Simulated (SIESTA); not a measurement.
## MoPt under changes of volume

One of the cells (15.605 Å³/atom); the others are scaled copies at fixed shape and fractional positions:

```
CELL_PARAMETERS angstrom
2.82147 0.00000 0.00000
-1.41074 2.44347 0.00000
0.00000 0.00000 4.52709
ATOMIC_POSITIONS crystal
Pt 0.33333 0.66667 0.50000
Mo 0.66667 0.33333 0.00000
```

The cell comes from a database or a generator and needn't be the stable form of this composition.

- Program: SIESTA 5.4.2
- Functional: PBEsol
- Potentials or basis: PseudoDojo 0.4 standard (PBEsol files)
- Basis: DZP (energy shift 0.003 Ry; two zetas on semicore shells)
- Grid cutoff: 800 Ry
- Energy shift: 0.003 Ry
- k mesh: 11 × 11 × 6
- Occupations: fermi-dirac, width 0.05 eV
- Spin: no spin polarisation

```csv
volume (Å³/atom),energy over the lowest point (meV/atom),pressure (GPa)
14.669,?,?
14.981,0.04,3.3
15.293,0.00,-3.0
15.605,11.48,-8.5
15.917,33.15,-13.5
16.230,63.71,-17.8
16.542,102.17,-21.5
```

Problem. What does the run at 14.669 Å³/atom give?

Solution. Energy over the lowest point 13.08 meV/atom; pressure 10.4 GPa.

Worked out: A Birch-Murnaghan fit of order 3 (a polynomial in V^(-2/3)) to the other rows has its minimum at 15.14 Å³/atom with B0 = V·E''(V) = 305 GPa and B' = 5.1 at fixed shape and positions, which overstates the stiffness. It gives 13.12 meV/atom at 14.669 Å³/atom, against the run's 13.08, and -dE/dV = 10.4 GPa, against 10.4.

Energies are extrapolated to zero smearing.

Caveats: short orbitals over semicore shells can move pressures by several GPa; the basis of atomic orbitals isn't converged, which shifts pressures, moduli and gaps.

Timing: 7 timed runs behind this (PBEsol single point; inputs of 2 atoms) took 69 to 87 s of wall time each (median 75 s), on one thread of Intel Xeon 6975P-C (Granite Rapids). Launch command of the longest: `siesta MoPt.fdf > MoPt.out 2>&1`. The hosts were shared with other jobs.
